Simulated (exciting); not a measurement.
# NaBi (P4/mmm) in exciting: band structure with PBE

Aim: the band structure of NaBi with PBE.

Everything below comes from runs of exciting sodium. Logs are shortened: lines on timing, memory, paths and dates and some standing lists are left out, and cuts for length are marked.

### 1 The crystal as given

The structure is tetragonal, space group P4/mmm (No. 123). The conventional cell has a = 3.405 Å, b = 3.405 Å, c = 4.867 Å, α = 90.00°, β = 90.00°, γ = 90.00°. Around Bi (site symmetry 4/mmm) lie 4 Bi at 3.41 Å and 8 Na at 3.42 Å. Na (site symmetry 4/mmm) has 4 Na at 3.41 Å and 8 Bi at 3.42 Å as nearest neighbours.

The cell is a database's computed one.

### 2 Band structure, PBE

The input, input.xml:

```xml
<input>
  <title>NaBi</title>
  <structure speciespath="./" tshift="false">
    <crystal scale="1">
      <basevect>6.434902240384 0.000000000000 0.000000000000</basevect>
      <basevect>0.000000000000 6.434902240384 0.000000000000</basevect>
      <basevect>0.000000000000 0.000000000000 9.197559002389</basevect>
    </crystal>
    <species speciesfile="Bi.xml" rmt="2.3">
      <atom coord="0.000000000000 0.000000000000 0.000000000000"/>
    </species>
    <species speciesfile="Na.xml" rmt="2">
      <atom coord="0.500000000000 0.500000000000 0.500000000000"/>
    </species>
  </structure>
  <groundstate do="fromscratch" ngridk="8 8 6" rgkmax="7.8" gmaxvr="14" lmaxapw="10" lmaxmat="10" lmaxvr="8" xctype="GGA_PBE" stype="Fermi Dirac" swidth="0.00183747" nempty="10" ValenceRelativity="iora*" epsengy="1e-05" epspot="1e-05" maxscl="60" outputlevel="normal"/>
  <properties>
    <bandstructure>
      <plot1d>
        <path steps="80">
          <point coord="0 0 0" label="G"/>
          <point coord="0 0.5 0" label="X"/>
          <point coord="0.5 0.5 0" label="M"/>
          <point coord="0 0 0" label="G"/>
          <point coord="0 0 0.5" label="Z"/>
          <point coord="0 0.5 0.5" label="R"/>
          <point coord="0.5 0.5 0.5" label="A"/>
          <point coord="0 0 0.5" label="Z" breakafter="true"/>
          <point coord="0 0.5 0" label="X"/>
          <point coord="0 0.5 0.5" label="R" breakafter="true"/>
          <point coord="0.5 0.5 0" label="M"/>
          <point coord="0.5 0.5 0.5" label="A"/>
        </path>
      </plot1d>
    </bandstructure>
    <dos nwdos="300" winddos="-0.6 0.5" inttype="tetra" ngrdos="100" nsmdos="2"/>
  </properties>
</input>
```

Potentials or basis: all-electron LAPW+lo, shipped species files, valence relativity iora*.

The run is started by

```console
> OMP_NUM_THREADS=1 exciting_smp
```

INFO.OUT:

```text
================================================================================
EXCITING SODIUM started
[... 10 lines left out ...]

 Lattice vectors (cartesian) :
      6.4349022404      0.0000000000      0.0000000000
      0.0000000000      6.4349022404      0.0000000000
      0.0000000000      0.0000000000      9.1975590024

 Reciprocal lattice vectors (cartesian) :
      0.9764228068      0.0000000000      0.0000000000
      0.0000000000      0.9764228068      0.0000000000
      0.0000000000      0.0000000000      0.6831361784

 Unit cell volume                           :     380.8522182102
 Brillouin zone volume                      :       0.6513030556

 Species :    1 (Bi)
     parameters loaded from                 :    Bi.xml
     name                                   :    bismuth
     nuclear charge                         :     -83.00000000
     electronic charge                      :      83.00000000
     atomic mass                            :  380947.92830000
     muffin-tin radius                      :       2.30000000
     # of radial points in muffin-tin       :     450

     atomic positions (lattice) :
       1 :   0.00000000  0.00000000  0.00000000

 Species :    2 (Na)
     parameters loaded from                 :    Na.xml
     name                                   :    sodium
     nuclear charge                         :     -11.00000000
     electronic charge                      :      11.00000000
     atomic mass                            :   41907.78700000
     muffin-tin radius                      :       2.00000000
     # of radial points in muffin-tin       :     300

     atomic positions (lattice) :
       1 :   0.50000000  0.50000000  0.50000000

 Total number of atoms per unit cell        :       2

 Spin treatment                             :    spin-unpolarised

 Number of Bravais lattice symmetries       :      16
 Number of crystal symmetries               :      16

 k-point grid                               :       8    8    6
 Total number of k-points                   :      60
 k-point set is reduced with crystal symmetries

 R^MT_min * |G+k|_max (rgkmax)              :       7.80000000
 Species with R^MT_min                      :       2 (Na)
 Maximum |G+k| for APW functions            :       3.90000000
 Maximum |G| for potential and density      :      14.00000000

 G-vector grid sizes                        :      30    30    45
 Total number of G-vectors                  :   17665

 Maximum angular momentum used for
     APW functions                          :      10
     computing H and O matrix elements      :      10
     potential and density                  :       8
     inner part of muffin-tin               :       2

 Total nuclear charge                       :     -94.00000000
 Total electronic charge                    :      94.00000000
 Total core charge                          :      70.00000000
 Total valence charge                       :      24.00000000

 Number of empty states                     :      10
 Total number of valence states             :      23

 Maximum Hamiltonian size                   :     422
 Maximum number of plane-waves              :     400
 Total number of local-orbitals             :      22

 Exchange-correlation type                  :      20
     Perdew-Burke-Ernzerhof, Phys. Rev. Lett. 77, 3865 (1996)
     Generalised gradient approximation (GGA)

 Smearing scheme                            :    Fermi-Dirac
 Smearing width                             :       0.00183747

 Using multisecant Broyden potential mixing
[... 16 lines left out ...]
+ SCF iteration number :    1                                                  +
++++++++++++++++++++++++++++++++++++++++++++++++++++++++++++++++++++++++++++++++
 Total energy                               :    -21741.82268209
 _______________________________________________________________
 Fermi energy                               :         0.17828912
 Kinetic energy                             :     25410.67240544
 Coulomb energy                             :    -46739.39609603
 Exchange energy                            :      -407.58506637
 Correlation energy                         :        -5.51392513

 DOS at Fermi energy (states/Ha/cell)       :        23.34888554

 Electron charges :
     core                                   :        70.00000000
     core leakage                           :         0.00816490
     valence                                :        24.00000000
     interstitial                           :         4.24819713
     charge in muffin-tin spheres :
                  atom     1    Bi          :        79.80873323
                  atom     2    Na          :         9.94306964
     total charge in muffin-tins            :        89.75180287
     total charge                           :        94.00000000
[... 518 lines left out ...]
 Electron charges :
     core                                   :        70.00000000
     core leakage                           :         0.00801458
     valence                                :        24.00000000
     interstitial                           :         4.24014602
     charge in muffin-tin spheres :
                  atom     1    Bi          :        79.81293798
                  atom     2    Na          :         9.94691600
     total charge in muffin-tins            :        89.75985398
     total charge                           :        94.00000000

 RMS change in effective potential (target) :  0.913893E-08  ( 0.100000E-04)
 Absolute change in total energy   (target) :  0.521806E-06  ( 0.100000E-04)
 Charge distance                   (target) :  0.839015E-09  ( 0.100000E-04)

++++++++++++++++++++++++++++++++++++++++++++++++++++++++++++++++++++++++++++++++
| Convergency criteria checked for the last 2 iterations                       +
| Convergence targets achieved. Performing final SCF iteration                 +
++++++++++++++++++++++++++++++++++++++++++++++++++++++++++++++++++++++++++++++++
 Total energy                               :    -21744.01532347
 _______________________________________________________________
 Fermi energy                               :         0.17301326
 Kinetic energy                             :     25408.26270317
 Coulomb energy                             :    -46739.15796806
 Exchange energy                            :      -407.60550213
 Correlation energy                         :        -5.51455645

 DOS at Fermi energy (states/Ha/cell)       :        23.28022390

 Electron charges :
     core                                   :        70.00000000
     core leakage                           :         0.00801458
     valence                                :        24.00000000
     interstitial                           :         4.24014601
     charge in muffin-tin spheres :
                  atom     1    Bi          :        79.81293799
                  atom     2    Na          :         9.94691600
     total charge in muffin-tins            :        89.75985399
     total charge                           :        94.00000000

++++++++++++++++++++++++++++++++++++++++++++++++++++++++++++++++++++++++++++++++
[... 7 lines left out ...]

--------------------------------------------------------------------------------
- CAUTION! Warnings have been written in file WARNING.OUT !                    -
--------------------------------------------------------------------------------
================================================================================
| EXCITING SODIUM stopped                                                      =
================================================================================
```

stdout:

```text
Info(bandstr):
 band structure plot written to BAND.OUT

 Fermi energy is at zero in plot

 Vertex location lines written to BANDLINES.OUT

Info(dos):

   Total density of states written to TDOS.OUT

   Fermi energy is at zero in plot

   DOS units are states/Hartree/unit cell
```

It took 4.8 min on 1 thread of Arm Neoverse V1, shared host; peak memory 0.15 GiB.

What came out:

- Free energy: -591684.8066 eV
- Band gap on the k mesh: none (metal or under the smearing width)
- All electrons inside the program's atomic spheres: Bi 79.81; Na 9.95 (radii Bi 2.3, Na 2.0 bohr)

Levels at the corners of the path, in eV from the Fermi level:
| point | band 10 | band 11 | band 12 | band 13 | band 14 | band 15 |
| --- | --- | --- | --- | --- | --- | --- |
| Γ | -11.87 | -1.93 | 0.53 | 3.02 | 3.02 | 6.32 |
| X | -10.30 | -4.24 | -0.25 | 3.12 | 4.61 | 4.66 |
| M | -8.80 | -2.49 | -2.49 | 1.60 | 2.51 | 5.74 |
| Γ | -11.87 | -1.93 | 0.53 | 3.02 | 3.02 | 6.32 |
| Z | -11.68 | -4.13 | 3.19 | 3.19 | 6.26 | 6.51 |
| R | -10.18 | -3.87 | -2.01 | 1.42 | 4.86 | 8.54 |
| A | -8.68 | -2.27 | -2.27 | -0.14 | 3.14 | 3.64 |
| Z | -11.68 | -4.13 | 3.19 | 3.19 | 6.26 | 6.51 |
| X | -10.30 | -4.24 | -0.25 | 3.12 | 4.61 | 4.66 |
| R | -10.18 | -3.87 | -2.01 | 1.42 | 4.86 | 8.54 |
| M | -8.80 | -2.49 | -2.49 | 1.60 | 2.51 | 5.74 |
| A | -8.68 | -2.27 | -2.27 | -0.14 | 3.14 | 3.64 |

States per cell in windows of 1 eV (zero at the Fermi level; states under -8 eV left out):
```
from (eV)  total
     -8.0   0.00
     -7.0   0.00
     -6.0   0.00
     -5.0   0.06
     -4.0   0.77
     -3.0   1.13
     -2.0   1.15
     -1.0   0.93
      0.0   0.59
      1.0   0.60
      2.0   0.99
      3.0   1.35
      4.0   1.08
      5.0   1.11
      6.0   1.22
      7.0   1.54
```

Caveat: the log's total energy holds no entropy term; the free energy is that total less TS from the occupations; the tetrahedron DOS on this energy grid can lose part of the weight of narrow d or f bands; spin-orbit coupling is left out, which moves the levels of the heavy elements.
